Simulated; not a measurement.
## Al$_{2}$O$_{3}$ (R3m), an elastic constant from a strain scan

Level of theory: DFT LDA, scalar-relativistic, plane waves, PAW. Settings: plane waves to 420 eV, k-mesh 12×12×12 (Γ-centred), Gaussian smearing 0.05 eV. No spin polarisation. Energies are free energies at this smearing, counted from the undisturbed cell; pressure is positive in compression.

Zero of the scan (relaxed at this level; this form isn't the usual structure):

```yaml
crystal:
  lattice:
    - [1.49411, 0.86262, 5.71797]
    - [-1.49411, 0.86262, 5.71797]
    - [0.00000, -1.72524, 5.71797]
  atoms:
    - { symbol: Al, position: [0.80702, 0.80702, 0.80702] }
    - { symbol: Al, position: [0.30666, 0.30666, 0.30666] }
    - { symbol: O, position: [0.97186, 0.97186, 0.97186] }
    - { symbol: O, position: [0.41789, 0.41789, 0.41789] }
    - { symbol: O, position: [0.19357, 0.19357, 0.19357] }
```

The cell is strained by ε times the Voigt pattern (0, 1, 0, 0, 0, 0) (xx, yy, zz, yz, xz, xy; engineering shear) with fractional coordinates fixed. The cell holds 5 atoms in V0 = 44.22 Å³. The stress column is τ = (1/V0) dE/dε, got from the stress tensor σ (compression positive) at each point as −det(1 + εP) σ : P(1 + εP)⁻¹, with P the pattern as a tensor.

```
      ε  ΔE (meV/atom)  τ (GPa)
-0.0400         24.603  -23.449
-0.0300         13.491  -16.918
-0.0200          5.846  -10.854
 0.0000          0.000    0.006
 0.0100          1.367    4.860
 0.0300         11.631   13.526
 0.0400              ?        ?
```

Task: Which combination of elastic constants does this scan measure, and how large is it?

Result: For small ε, τ = τ0 + Kε with K = pᵀCp, which for this pattern is C22 in the Cartesian frame shown. The parabola through τ at ε = -0.0200, 0 and 0.0100 has slope K = 505 GPa at zero. The energies per cell, E = NΔE, of the same two points give K = 2[E(ε₊)/ε₊ − E(ε₋)/ε₋]/[(ε₊ − ε₋)V0] = 518 GPa, in agreement. These are clamped-ion values.

Task: Predict the withheld row at ε = 0.0400 from the harmonic law, and compare.

Result: ΔE = V0(τ0 ε + Kε²/2)/N = 22.294 meV/atom and τ = 20.19 GPa. The calculation gives 20.167 meV/atom and 17.39 GPa: the energy lies 10 % below the harmonic value, as bonds soften when stretched.

Forces appear on the atoms along this scan, and letting them relax would lower the energy and soften the response.

Run times: 7 of the runs behind this (LDA single point; inputs of 5 atoms) took 21 to 86 s of wall time each (median 56 s), on 1 to 2 threads of Intel Xeon at 2.5 GHz (Skylake/Cascade Lake). Launch command of the longest: `dft run input.yaml --threads 1 --pin off --max-ram 2560MiB --backend cpu --events-out ev --progress --plain --runs-dir out`. The hosts were shared with other jobs. The program was a development build.
